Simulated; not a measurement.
**La2MgNi2 (P4/mbm): the equilibrium volume**

At what volume is La2MgNi2 (P4/mbm) free of pressure?

Computed with an electronic-structure code (DFT PBE, scalar-relativistic, plane waves, PAW, unless a step's input says otherwise).

8 further runs of the same task are left out: 5 that didn't finish, 3 set aside as unsound or not needed. Runs told in other sessions of the task aren't counted.

## (1) Starting point

It takes space group P4/mbm (No. 127, tetragonal). The conventional cell has a = 7.627 Å, b = 7.627 Å, c = 3.918 Å, α = 90.00°, β = 90.00°, γ = 90.00°. Around La (site symmetry m2m) lie 6 Ni at 2.98 to 2.99 Å. Around Mg (site symmetry 4/m) lie 4 Ni at 3.04 Å and 8 La at 3.44 Å. Ni (site symmetry m2m) is surrounded by 1 Ni at 2.59 Å and 6 La at 2.98 to 2.99 Å and 2 Mg at 3.04 Å.

Coordinates:

```
CELL_PARAMETERS angstrom
7.62693 0.00000 0.00000
0.00000 7.62693 0.00000
0.00000 0.00000 3.91823
ATOMIC_POSITIONS crystal
La 0.82806 0.32806 0.50000
La 0.67194 0.82806 0.50000
La 0.32806 0.17194 0.50000
La 0.17194 0.67194 0.50000
Mg 0.50000 0.50000 0.00000
Mg 0.00000 0.00000 0.00000
Ni 0.62009 0.12009 0.00000
Ni 0.87991 0.62009 0.00000
Ni 0.37991 0.87991 0.00000
Ni 0.12009 0.37991 0.00000
```

Starting moments: Ni 0.80 μB.

## (2) At the starting volume (PBE, 4×4×6 mesh)

Input file input.yaml:

```yaml
crystal:
  lattice:
    - [7.62693271, 0.0, 0.0]
    - [0.0, 7.62693271, 0.0]
    - [0.0, 0.0, 3.91823227]
  atoms:
    - { symbol: La, position: [0.8280557, 0.3280557, 0.5] }
    - { symbol: La, position: [0.6719443, 0.8280557, 0.5] }
    - { symbol: La, position: [0.3280557, 0.1719443, 0.5] }
    - { symbol: La, position: [0.1719443, 0.6719443, 0.5] }
    - { symbol: Mg, position: [0.5, 0.5, 0.0] }
    - { symbol: Mg, position: [0.0, 0.0, 0.0] }
    - { symbol: Ni, position: [0.62008575, 0.12008575, 0.0], spin: 0.8 }
    - { symbol: Ni, position: [0.87991425, 0.62008575, 0.0], spin: 0.8 }
    - { symbol: Ni, position: [0.37991425, 0.87991425, 0.0], spin: 0.8 }
    - { symbol: Ni, position: [0.12008575, 0.37991425, 0.0], spin: 0.8 }
basis:
  ecutwfc: 420
kpoints:
  mp_grid: { grid: [4, 4, 6] }
hamiltonian:
  xc: pbe
scf:
  occupations: { method: gaussian, width: 0.1 }
  lower_state_search: "off"
output:
  forces: true
  stress: true
  eigenvalues: true
  populations: true
magnetization:
  spin_polarized: true
```

Started as:

```console
$ dft run input.yaml --threads 8 --pin off --max-ram 14336MiB --backend cpu --events-out ev --progress --plain --runs-dir out
```

What it wrote, shortened:

```text
Warning: RAYON_NUM_THREADS=8 ignored (pool sized by the plan → 8); use --threads N
La: projections on atomic orbitals take those of the free atom [Kr 4d10] 4f0 5s2 5p6 5d1 6s2, of charge +0.00 (hamiltonian.pseudopotentials.projection_atoms); the dataset's partial waves leave at most 1.9e-5 of an orbital's norm unspanned inside its sphere
[...]
Pseudopotentials: kind: paw
Pseudopotential: La, paw, valence charge 11, recommended cutoff 420 eV (normal), La.paw
Pseudopotential: Mg, paw, valence charge 10, recommended cutoff 420 eV (normal), Mg.paw
Pseudopotential: Ni, paw, valence charge 18, recommended cutoff 420 eV (normal), Ni.paw
Functional definition: PBE
[...]
Crystal: 10 atoms, lattice volume = 227.924 Å³
Basis set: ecut = 420 eV, 4497 PW (Γ), exchange–correlation on 108×108×54 points (8 copies of the dense FFT grid, shifted against one another)
Bands: 84, of which v1, the nominal top of the filled ones, is band 68 counted from 1 (67 counted from 0)
Symmetry: 16 space group operations
Space group: P4/mbm (ITA 127), of the structure as read, at distance tolerance 6.1e-5 Å
Magnetic group: BNS 127.387 (UNI 1047), of the structure as read, at distance tolerance 6.1e-5 Å
k-points: 24 of 96
[...]
Starting moments: Σ|m| = 3.2 μB on 4 of 10 sites
[...]
SCF iter   1: F=—  HF=-52211.699551 eV  |F-HF|=—  |Δ(HF+E_count)|=         —  Δρ=8.50e-2 (↑1.57e-2 ↓8.50e-2)  dr2=2.22e1  dr2_m=2.90e0  M=0.520 μB ∫|m|=0.708 μB  β_m=0.30  ethr=3.10e-3  ⟨swp⟩=7.0  Hψ=17878  notcnv=0
[...]
WARN: the starting moments were not kept: the SCF closed with an absolute magnetisation of 1.0e-4 μB, where they sum to 3.2 μB in size (4 sites). That is at most 0.1 of that sum. Measured as dr2_m measures the in/out step, that magnetisation stands 2.9e-10 eV from none, at or under the [...]
SCF converged after 20 iterations
Magnetization: -0.0001 μB (68.0000 up, 68.0000 down)
Absolute magnetization: 0.0001 μB (∫|ρ↑−ρ↓|, with the PAW one-centre terms)
Spin contamination: 0.0000 ħ² per cell (⟨S²⟩ above its minimum at these occupations)
[...]
Free energy (F): -52209.978103 eV
[...]
E sigma→0 (E₀):  -52209.952423 eV
Entropy (-TS):   -0.051361 eV (-5.136 meV/atom)
Fermi energy:    11.707618 eV
[...]
--- Forces (eV/Å), atoms counted from 1 ---
  atom   1  La    -0.03337667    -0.03337667     0.00000000
  atom   2  La     0.03337667    -0.03337667     0.00000000
  atom   3  La    -0.03337667     0.03337667     0.00000000
  atom   4  La     0.03337667     0.03337667     0.00000000
  atom   5  Mg     0.00000000    -0.00000000     0.00000000
  atom   6  Mg     0.00000000     0.00000000     0.00000000
  atom   7  Ni     0.03292635     0.03292635     0.00000000
  atom   8  Ni    -0.03292635     0.03292635     0.00000000
[...]
--- Stress (GPa, compression-positive) ---
        0.431588       0.000000       0.000000
        0.000000       0.431588       0.000000
        0.000000       0.000000       0.395458
  P = ⅓ Tr σ = 0.4195 GPa (4.195 kbar)
--- Band table (eV; the first three rows and the last of 48) ---
[...]
--- Löwdin populations: 10 sites ---
  site symbol       q [e]    m [muB]
     0     La     11.5006    -0.0000
     1     La     11.5006    -0.0000
     2     La     11.5006    -0.0000
     3     La     11.5006    -0.0000
     4     Mg      8.9091    -0.0000
     5     Mg      8.9091    -0.0000
     6     Ni     17.8115     0.0000
     7     Ni     17.8115     0.0000
     8     Ni     17.8115     0.0000
     9     Ni     17.8115     0.0000
  spilling = 0.006861 (of n_electrons = 136.000000)
```

Wall time 19 s (8 threads of Arm Neoverse V2, shared host); peak memory 1.5 GiB.

Result: volume 22.792 Å³/atom, pressure 0.42 GPa, a metal on this mesh, no moment left.

## (3) Full relaxation

Input file input.yaml:

```yaml
crystal:
  lattice:
    - [7.62693271, 0.0, 0.0]
    - [0.0, 7.62693271, 0.0]
    - [0.0, 0.0, 3.91823227]
  atoms:
    - { symbol: La, position: [0.8280557, 0.3280557, 0.5] }
    - { symbol: La, position: [0.6719443, 0.8280557, 0.5] }
    - { symbol: La, position: [0.3280557, 0.1719443, 0.5] }
    - { symbol: La, position: [0.1719443, 0.6719443, 0.5] }
    - { symbol: Mg, position: [0.5, 0.5, 0.0] }
    - { symbol: Mg, position: [0.0, 0.0, 0.0] }
    - { symbol: Ni, position: [0.62008575, 0.12008575, 0.0] }
    - { symbol: Ni, position: [0.87991425, 0.62008575, 0.0] }
    - { symbol: Ni, position: [0.37991425, 0.87991425, 0.0] }
    - { symbol: Ni, position: [0.12008575, 0.37991425, 0.0] }
basis:
  ecutwfc: 420
kpoints:
  mp_grid: { grid: [4, 4, 8] }
hamiltonian:
  xc: pbe
scf:
  occupations: { method: gaussian, width: 0.05 }
output:
  forces: true
  stress: true
  eigenvalues: true
  write_density: true
  write_potential: true
  elf: true
  volumetric_format: npy
relax:
  adjacent_minimum: "off"
  f_tol: 0.005
  max_steps: 80
  cell: { stress_tol: 0.05 }
```

Started as:

```console
$ dft run input.yaml --threads 8 --pin off --max-ram 14336MiB --backend cpu --events-out ev --progress --plain --runs-dir out
```

What it wrote, shortened:

```text
Warning: RAYON_NUM_THREADS=8 ignored (pool sized by the plan → 8); use --threads N
[...]
[... 5 set-up lines as earlier in the session ...]
[...]
Crystal: 10 atoms, lattice volume = 227.924 Å³
Basis set: ecut = 420 eV, 4497 PW (Γ), exchange–correlation on 108×108×54 points (8 copies of the dense FFT grid, shifted against one another)
Bands: 82, of which v1, the nominal top of the filled ones, is band 68 counted from 1 (67 counted from 0)
[... 2 set-up lines as earlier in the session ...]
k-points: 30 of 128
[...]
  cell:  # Å, volume = 228.9752 Å³
    - [7.618031414527678, 0.0, 0.0]
    - [0.0, 7.618031414527678, 0.0]
    - [0.0, 0.0, 3.9455072949114576]
  atoms:
    - { symbol: La, position: [0.8271740279568338, 0.3271740279568339, 0.49999999999999994] }
    - { symbol: La, position: [0.6728259720431661, 0.8271740279568338, 0.49999999999999994] }
    - { symbol: La, position: [0.3271740279568339, 0.17282597204316602, 0.49999999999999994] }
    - { symbol: La, position: [0.17282597204316602, 0.6728259720431661, 0.49999999999999994] }
    - { symbol: Mg, position: [0.49999999999999994, 0.49999999999999994, 0.0] }
    - { symbol: Mg, position: [4.975404593151662e-20, 7.107720847359554e-21, 0.0] }
    - { symbol: Ni, position: [0.6203430864273543, 0.12034308642735425, 0.0] }
    - { symbol: Ni, position: [0.8796569135726456, 0.6203430864273543, 0.0] }
    - { symbol: Ni, position: [0.3796569135726457, 0.8796569135726456, 0.0] }
    - { symbol: Ni, position: [0.12034308642735425, 0.3796569135726457, 0.0] }
```

Run time: 25 s. Hardware: 8 threads of Arm Neoverse V2, shared host; peak memory 1.4 GiB.

How the relaxation went:

```csv
step,energy from step 1 (meV/atom),largest force component (eV/Å),pressure (GPa),volume (Å³/atom)
1,0.0,0.029,0.31,22.792
2,-0.3,0.004,-0.20,22.965
3,-0.3,0.004,-0.03,22.898
4,-0.3,0.004,-0.04,22.898
```

Step 1 is the start. Step 4 repeats the geometry before it on a plane-wave basis chosen anew for the final cell, which leaves the energy as it was. The run keeps the 16 symmetry operations that it found, so it can't reach a distortion that breaks them.

This gives: volume 22.898 Å³/atom, pressure -0.04 GPa, no gap.

## (4) The cell, before and after

How the cell compares, before and after:

| cell as typed | before | after | change |
| --- | --- | --- | --- |
| a (Å) | 7.627 | 7.618 | -0.1 % |
| b (Å) | 7.627 | 7.618 | -0.1 % |
| c (Å) | 3.918 | 3.946 | +0.7 % |
| volume (Å³/atom) | 22.792 | 22.898 | +0.5 % |
| shortest distance (Å) | 2.591 | 2.593 | +0.1 % |
| space group | P4/mbm | P4/mbm | same |

## (5) Outcome

```
         quantity                                                                      value
           volume                                                             22.898 Å³/atom
         pressure                                                                  -0.04 GPa
conventional cell  a = 7.618 Å, b = 7.618 Å, c = 3.946 Å, α = 90.00°, β = 90.00°, γ = 90.00°
  gap on the mesh                                                               none (metal)
```

In words: From the first run shown, the volume went from 22.79 to 22.90 Å³/atom (+0.5 %) in 2 runs, where the pressure is zero within 0.04 GPa. Spin polarisation wasn't allowed in this run.
